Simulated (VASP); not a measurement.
# CuAu3 (Pm-3m) in VASP: further runs

One crystal, CuAu3, is run at these levels: PBE; tasks: density of states, electric field gradients.

Everything below comes from runs of VASP 6.6.1. Logs are shortened: lines on timing, memory, paths and dates and some standing lists are left out, and cuts for length are marked.

## (1) The structure

Symmetry: Pm-3m, No. 221, cubic system. Conventional cell: a = 3.980 Å, b = 3.980 Å, c = 3.980 Å, α = 90.00°, β = 90.00°, γ = 90.00°. Around Cu (site symmetry m-3m) lie 12 Au at 2.81 Å. Au (site symmetry 4/mmm) is surrounded by 4 Cu at 2.81 Å and 8 Au at 2.81 Å.

## (2) Density of states, PBE

The input, POSCAR:

```
CuAu3
1.0
    3.9800000000      0.0000000000      0.0000000000
    0.0000000000      3.9800000000      0.0000000000
    0.0000000000      0.0000000000      3.9800000000
Cu Au
1 3
Direct
    0.0000000000      0.0000000000      0.0000000000
    0.0000000000      0.5000000000      0.5000000000
    0.5000000000      0.0000000000      0.5000000000
    0.5000000000      0.5000000000      0.0000000000
```

The input, INCAR.step1:

```
SYSTEM = CuAu3
ALGO = Fast
EDIFF = 1E-6
ENCUT = 520
GGA = PE
ISIF = 2
ISMEAR = -1
LASPH = .TRUE.
LCHARG = .TRUE.
LMAXMIX = 4
LREAL = .FALSE.
LWAVE = .FALSE.
NBANDS = 30
NELM = 100
PREC = Accurate
SIGMA = 0.05
```

The input, KPOINTS.step1:

```
k-points
0
G
  9 9 9
  0 0 0
```

The input, INCAR.step2:

```
SYSTEM = CuAu3
ALGO = Fast
EDIFF = 1E-6
ENCUT = 520
GGA = PE
ICHARG = 11
ISIF = 2
ISMEAR = -5
LASPH = .TRUE.
LCHARG = .FALSE.
LMAXMIX = 4
LORBIT = 10
LREAL = .FALSE.
LWAVE = .FALSE.
NEDOS = 1001
NELM = 100
PREC = Accurate
SIGMA = 0.05
```

The input, KPOINTS.step2:

```
k-points
0
G
  14 14 14
  0 0 0
```

Potentials or basis: VASP PAW PBE potentials, release 64 (Cu, Au).

Launch:

```
> cat potpaw_PBE.64/Cu/POTCAR potpaw_PBE.64/Au/POTCAR > POTCAR
> cp INCAR.step1 INCAR
> cp KPOINTS.step1 KPOINTS
> mpirun -np 1 vasp_std > vasp.out
> cp INCAR.step2 INCAR
> cp KPOINTS.step2 KPOINTS
> mpirun -np 1 vasp_std > vasp.out
```

OUTCAR:

```text
SYSTEM = CuAu3
   EDIFF = 1E-6
   ENCUT = 520
   GGA = PE
   ICHARG = 11
   ISIF = 2
   ISMEAR = -5
   LASPH = .TRUE.
   LORBIT = 10
   LREAL = .FALSE.
   NELM = 100
   PREC = Accurate

 ion  position               nearest neighbor table
   1  0.000  0.000  0.000-   2 2.81   3 2.81   4 2.81   2 2.81   3 2.81   2 2.81   4 2.81   2 2.81
                             3 2.81   4 2.81   3 2.81   4 2.81
   2  0.000  0.500  0.500-   1 2.81   3 2.81   4 2.81   1 2.81   4 2.81   1 2.81   3 2.81   1 2.81
                             3 2.81   4 2.81   4 2.81   3 2.81
   3  0.500  0.000  0.500-   1 2.81   2 2.81   4 2.81   1 2.81   4 2.81   2 2.81   4 2.81   4 2.81
                             1 2.81   2 2.81   1 2.81   2 2.81
   4  0.500  0.500  0.000-   1 2.81   2 2.81   3 2.81   2 2.81   3 2.81   1 2.81   3 2.81   3 2.81
                             1 2.81   2 2.81   2 2.81   1 2.81

  LATTYP: Found a simple cubic cell.
 ALAT       =     3.9800000000

  Lattice vectors:

 A1 = (   3.9800000000,   0.0000000000,   0.0000000000)
 A2 = (   0.0000000000,   3.9800000000,   0.0000000000)
 A3 = (   0.0000000000,   0.0000000000,   3.9800000000)

Analysis of symmetry for initial positions (statically):
=====================================================================
 Subroutine PRICEL returns:
 Original cell was already a primitive cell.

 Routine SETGRP: Setting up the symmetry group for a
 simple cubic supercell.

 Subroutine GETGRP returns: Found 48 space group operations
 (whereof 48 operations were pure point group operations)
 out of a pool of 48 trial point group operations.

The static configuration has the point symmetry O_h .

Analysis of symmetry for dynamics (positions and initial velocities):
=====================================================================
 Subroutine PRICEL returns:
 Original cell was already a primitive cell.

 Routine SETGRP: Setting up the symmetry group for a
 simple cubic supercell.

 Subroutine GETGRP returns: Found 48 space group operations
 (whereof 48 operations were pure point group operations)
 out of a pool of 48 trial point group operations.

The dynamic configuration has the point symmetry O_h .

 Subroutine INISYM returns: Found 48 space group operations
 (whereof 48 operations are pure point group operations),
 and found     1 'primitive' translations

----------------------------------------------------------------------------------------

                                     Primitive cell

  volume of cell :      63.0448

  direct lattice vectors                    reciprocal lattice vectors
     3.980000000  0.000000000  0.000000000     0.251256281  0.000000000  0.000000000
     0.000000000  3.980000000  0.000000000     0.000000000  0.251256281  0.000000000
     0.000000000  0.000000000  3.980000000     0.000000000  0.000000000  0.251256281

  length of vectors
     3.980000000  3.980000000  3.980000000     0.251256281  0.251256281  0.251256281

  position of ions in fractional coordinates (direct lattice)
     0.000000000  0.000000000  0.000000000
     0.000000000  0.500000000  0.500000000
     0.500000000  0.000000000  0.500000000
     0.500000000  0.500000000  0.000000000

  ion indices of the primitive-cell ions
   primitive index   ion index
                 1           1
                 2           2
                 3           3
                 4           4

----------------------------------------------------------------------------------------

 KPOINTS: k-points

Automatic generation of k-mesh.
 Grid dimensions read from file:
 generate k-points for:   14   14   14

 Generating k-lattice:

  Cartesian coordinates                     Fractional coordinates (reciprocal lattice)
     0.017946877  0.000000000  0.000000000     0.071428571  0.000000000  0.000000000
     0.000000000  0.017946877  0.000000000     0.000000000  0.071428571  0.000000000
     0.000000000  0.000000000  0.017946877     0.000000000  0.000000000  0.071428571

  Length of vectors
     0.017946877  0.017946877  0.017946877

  Shift w.r.t. Gamma in fractional coordinates (k-lattice)
     0.000000000  0.000000000  0.000000000

 TETIRR: Found   1360 inequivalent tetrahedra from    16464

 Subroutine IBZKPT returns following result:
 ===========================================

 Found    120 irreducible k-points:

 Following reciprocal coordinates:
            Coordinates               Weight
  0.000000  0.000000  0.000000      1.000000
  0.071429  0.000000  0.000000      6.000000
  0.142857  0.000000  0.000000      6.000000
  0.214286  0.000000  0.000000      6.000000
  0.285714  0.000000  0.000000      6.000000
  0.357143  0.000000  0.000000      6.000000
[... 16 lines left out ...]
  0.285714  0.214286  0.000000     24.000000
  0.357143  0.214286  0.000000     24.000000
 [... further k-points ...]
   k-points           NKPTS =    120   k-points in BZ     NKDIM =    120   number of bands    NBANDS=     26
   number of dos      NEDOS =   1001   number of ions     NIONS =      4
   total plane-waves  NPLWV =  27000
   dimension x,y,z NGX =    30 NGY =   30 NGZ =   30
   dimension x,y,z NGXF=    60 NGYF=   60 NGZF=   60
   ions per type =               1   3
   NGX,Y,Z   is equivalent  to a cutoff of  12.53, 12.53, 12.53 a.u.
   NGXF,Y,Z  is equivalent  to a cutoff of  25.06, 25.06, 25.06 a.u.
 SYSTEM =  CuAu3
   PREC   = accura    normal or accurate (medium, high low for compatibility)
   ISTART =      0    job   : 0-new  1-cont  2-samecut
   ICHARG =     11    charge: 1-file 2-atom 10-const
   ISPIN  =      1    spin polarized calculation?
   LNONCOLLINEAR =      F non collinear calculations
   LSORBIT =      F    spin-orbit coupling
   LASPH  =      T    aspherical Exc in radial PAW
   ENCUT  =  520.0 eV  38.22 Ry    6.18 a.u.   7.40  7.40  7.40*2*pi/ulx,y,z
   NELM   =    100;   NELMIN=  2; NELMDL=  0     # of ELM steps
   EDIFF  = 0.1E-05   stopping-criterion for ELM
   LREAL  =      F    real-space projection
   EDIFFG = 0.1E-04   stopping-criterion for IOM
   NSW    =      0    number of steps for IOM
   IBRION =     -1    ionic relax: 0-MD 1-quasi-New 2-CG
   NFREE  =      0    steps in history (QN), initial steepest desc. (CG)
   ISIF   =      2    stress and relaxation
   ISYM   =      2    0-nonsym 1-usesym 2-fastsym
   POTIM  = 0.5000    time-step for ionic-motion
   TEBEG  =    0.0;   TEEND  =   0.0 temperature during run
   PSTRESS=    0.0 pullay stress
   NELECT =      44.0000    total number of electrons
   NUPDOWN=      -1.0000    fix difference up-down
   EMIN   =  10.00;   EMAX   =-10.00  energy-range for DOS
   EFERMI =   0.00;   METHOD = LEGACY
   ISMEAR =    -5;   SIGMA  =   0.05  broadening in eV -4-tet -1-fermi 0-gaus
   EFERMI_NEDOS =   21; number of points for ismear=-14 and -15
   IALGO  =     68    algorithm
   IMIX   =      4    mixing-type and parameters
     AMIX     =   0.40;   BMIX     =  1.00
     AMIX_MAG =   1.60;   BMIX_MAG =  1.00
  volume/ion in A,a.u.               =      15.76       106.36
  Fermi-wavevector in a.u.,A,eV,Ry     =   1.452143  2.744152 28.690859  2.108719
  Thomas-Fermi vector in A             =   2.569559
   LORBIT       =     10    0 simple, 1 ext, 2 COOP (PROOUT), +10 PAW based schemes
   GGA     = PE    functional components
   LHFCALC =     F    Hartree Fock is set to
   AEXX    =    0.0000 exact exchange contribution
   IVDW    =     0    specifies the selected vdW correction
   LEPSILON=     F    determine dielectric tensor
   LRPA    =     F    only Hartree local field effects (RPA)
 non-spin polarized calculation
 RMM-DIIS sequential band-by-band and
 Fermi weights with tetrahedron method with Bloechl corrections
  energy-cutoff  :      520.00
  volume of cell :       63.04
 maximum number of plane-waves:      1743
 NGX is ok and might be reduce to    30

 number of electron      44.0000040 magnetization

 Free energy of the ion-electron system (eV)
  ---------------------------------------------------
  ext. energy  EPLUGINS =         0.00000000
  ---------------------------------------------------
  free energy    TOTEN  =       -13.42279006 eV

  energy without entropy =      -13.42279006  energy(sigma->0) =      -13.42279006

 E-fermi :   9.2971     XC(G=0): -12.7031

 val. band max:        9.5010521246   @ k =   0.3571   0.3571   0.3571
 cond. band min:       9.0504419527   @ k =   0.5000   0.5000   0.2143
 fundamental gap:     -0.4506101719
 Fermi energy:         9.2970867731

 k-point     1 :       0.0000    0.0000    0.0000
  band No.  band energies     occupation
      1      -0.7095      2.00000
      2       1.7185      2.00000
      3       2.5424      2.00000
      4       2.5424      2.00000
      5       2.5424      2.00000
      6       2.6565      2.00000
[... 18 lines left out ...]
     25      15.1903      0.00000
     26      15.2135      0.00000

 k-point     2 :       0.0714    0.0000    0.0000
  band No.  band energies     occupation
      1      -0.6489      2.00000
      2       1.7553      2.00000
      3       2.5590      2.00000
      4       2.5741      2.00000
      5       2.5741      2.00000
      6       2.6668      2.00000
[... 18 lines left out ...]
     25      15.1782      0.00000
     26      15.4122      0.00000

 k-point     3 :       0.1429    0.0000    0.0000
  band No.  band energies     occupation
      1      -0.4691      2.00000
      2       1.8624      2.00000
      3       2.6074      2.00000
      4       2.6688      2.00000
      5       2.6688      2.00000
      6       2.6942      2.00000
[... 18 lines left out ...]
     25      15.1346      0.00000
     26      15.3741      0.00000

 k-point     4 :       0.2143    0.0000    0.0000
  band No.  band energies     occupation
      1      -0.1769      2.00000
      2       2.0284      2.00000
      3       2.6826      2.00000
      4       2.7278      2.00000
      5       2.8247      2.00000
      6       2.8247      2.00000
[... 18 lines left out ...]
     25      15.0723      0.00000
     26      15.1387      0.00000

 k-point     5 :       0.2857    0.0000    0.0000
  band No.  band energies     occupation
      1       0.2133      2.00000
      2       2.2296      2.00000
      3       2.7486      2.00000
      4       2.7751      2.00000
      5       3.0382      2.00000
      6       3.0382      2.00000
[... 18 lines left out ...]
     25      14.8820      0.00000
     26      14.9993      0.00000

 k-point     6 :       0.3571    0.0000    0.0000
  band No.  band energies     occupation
      1       0.6714      2.00000
      2       2.4089      2.00000
      3       2.7427      2.00000
      4       2.8695      2.00000
      5       3.3008      2.00000
      6       3.3008      2.00000
[... 427 lines left out ...]
 k-point    21 :       0.5000    0.1429    0.0000
  band No.  band energies     occupation
      1       1.5635      2.00000
      2       2.4418      2.00000
      3       2.9592      2.00000
      4       3.0680      2.00000
      5       3.6196      2.00000
      6       3.7457      2.00000
[... 18 lines left out ...]
     25      15.6816      0.00000
     26      15.9919      0.00000

 k-point    22 :       0.2143    0.2143    0.0000
  band No.  band energies     occupation
      1       0.3194      2.00000
      2       2.3311      2.00000
      3       2.8278      2.00000
      4       2.9409      2.00000
      5       2.9820      2.00000
      6       3.0881      2.00000
[... 18 lines left out ...]
     25      14.2707      0.00000
     26      16.7834      0.00000

 k-point    23 :       0.2857    0.2143    0.0000
  band No.  band energies     occupation
      1       0.6830      2.00000
      2       2.5324      2.00000
      3       2.9291      2.00000
      4       3.0088      2.00000
      5       3.1290      2.00000
      6       3.2820      2.00000
[... 18 lines left out ...]
     25      13.7674      0.00000
     26      16.4903      0.00000

 k-point    24 :       0.3571    0.2143    0.0000
  band No.  band energies     occupation
      1       1.1134      2.00000
      2       2.7246      2.00000
      3       3.0006      2.00000
      4       3.0407      2.00000
      5       3.3181      2.00000
      6       3.5040      2.00000
[... 18 lines left out ...]
     25      14.5739      0.00000
     26      16.2923      0.00000

 [... further k-points ...]
[... 5 lines left out ...]
  --------------------------------------------------------------------------------------
  -------------------------------------------------------------------------------------
  Total        3.8991506      3.8991506      3.8991506      0.0000000      0.0000000     -0.0000000
  in kB       99.0903528     99.0903528     99.0903528      0.0000000      0.0000000     -0.0000000
  external PRESSURE =      99.0903528 kB  Pullay stress =       0.0000000 kB

 VOLUME and BASIS-vectors are now :
 -----------------------------------------------------------------------------
  energy-cutoff  :      520.00
  volume of cell :       63.04
      direct lattice vectors                 reciprocal lattice vectors
     3.980000000  0.000000000  0.000000000     0.251256281  0.000000000  0.000000000
     0.000000000  3.980000000  0.000000000     0.000000000  0.251256281  0.000000000
     0.000000000  0.000000000  3.980000000     0.000000000  0.000000000  0.251256281

 POSITION                                       TOTAL-FORCE (eV/Angst)
 -----------------------------------------------------------------------------------
      0.00000      0.00000      0.00000         0.000000      0.000000      0.000000
      0.00000      1.99000      1.99000         0.000000      0.000000      0.000000
      1.99000      0.00000      1.99000         0.000000      0.000000      0.000000
      1.99000      1.99000      0.00000         0.000000      0.000000      0.000000
 -----------------------------------------------------------------------------------
    total drift:                                0.000000      0.000000     -0.000000

  FREE ENERGIE OF THE ION-ELECTRON SYSTEM (eV)
  ---------------------------------------------------
  free  energy   TOTEN  =       -13.4227900617 eV

  energy  without entropy=      -13.4227900617  energy(sigma->0) =      -13.42279006

 total charge

# of ion       s       p       d       tot
------------------------------------------
    1        0.351   0.273   9.259   9.882
    2        0.574   0.403   8.728   9.705
    3        0.574   0.403   8.728   9.705
    4        0.574   0.403   8.728   9.705
--------------------------------------------------
tot          2.073   1.482  35.443  38.997
```

Wall time 1.9 min (1 thread of Intel Xeon Platinum 8488C (Sapphire Rapids), shared host); peak memory 0.29 GiB.

Results:

| Quantity | Value |
| --- | --- |
| Valence electrons inside the program's atomic spheres | Cu 9.88; Au 9.71 |

States per cell in windows of 0.5 eV (zero at the Fermi level; states under -8 eV left out):
```csv
from (eV),total,Cu1_d,Au2_d,Au3_d,Au4_d,Au2_s,Au3_s
-8.0,0.51,0.00,0.03,0.03,0.03,0.06,0.06
-7.5,1.03,0.01,0.17,0.17,0.17,0.07,0.07
-7.0,2.53,0.04,0.49,0.49,0.49,0.08,0.08
-6.5,3.98,0.10,0.96,0.96,0.96,0.06,0.06
-6.0,2.58,0.06,0.65,0.65,0.65,0.02,0.02
-5.5,3.07,0.07,0.81,0.81,0.81,0.01,0.01
-5.0,3.74,0.14,0.96,0.96,0.96,0.02,0.02
-4.5,3.45,0.27,0.89,0.89,0.89,0.02,0.02
-4.0,4.08,0.44,1.04,1.04,1.04,0.02,0.02
-3.5,3.42,0.37,0.88,0.88,0.88,0.01,0.01
-3.0,2.71,0.85,0.47,0.47,0.47,0.01,0.01
-2.5,4.84,3.03,0.51,0.51,0.51,0.00,0.00
-2.0,5.30,3.22,0.62,0.62,0.62,0.01,0.01
-1.5,0.75,0.30,0.08,0.08,0.08,0.01,0.01
-1.0,0.68,0.20,0.07,0.07,0.07,0.02,0.02
-0.5,0.42,0.07,0.05,0.05,0.05,0.01,0.01
0.0,0.58,0.05,0.07,0.07,0.07,0.02,0.02
0.5,0.56,0.04,0.06,0.06,0.06,0.02,0.02
1.0,0.57,0.04,0.06,0.06,0.06,0.02,0.02
1.5,0.51,0.03,0.05,0.05,0.05,0.02,0.02
2.0,0.48,0.03,0.04,0.04,0.04,0.02,0.02
2.5,0.42,0.02,0.03,0.03,0.03,0.02,0.02
3.0,0.64,0.03,0.05,0.05,0.05,0.06,0.06
3.5,0.63,0.03,0.04,0.04,0.04,0.05,0.05
4.0,0.52,0.02,0.03,0.03,0.03,0.04,0.04
4.5,0.53,0.02,0.03,0.03,0.03,0.03,0.03
5.0,0.58,0.02,0.03,0.03,0.03,0.03,0.03
5.5,0.58,0.02,0.03,0.03,0.03,0.04,0.04
6.0,0.55,0.02,0.02,0.02,0.02,0.05,0.05
6.5,0.41,0.01,0.02,0.02,0.02,0.03,0.03
7.0,0.34,0.01,0.01,0.01,0.01,0.02,0.02
7.5,0.10,0.00,0.00,0.00,0.00,0.00,0.00
```

Caveat: tetrahedron occupations give inexact forces and stress in metals. Spin-orbit coupling is left out, which matters for the levels of Au.

(Continued in part 2 of 3.)
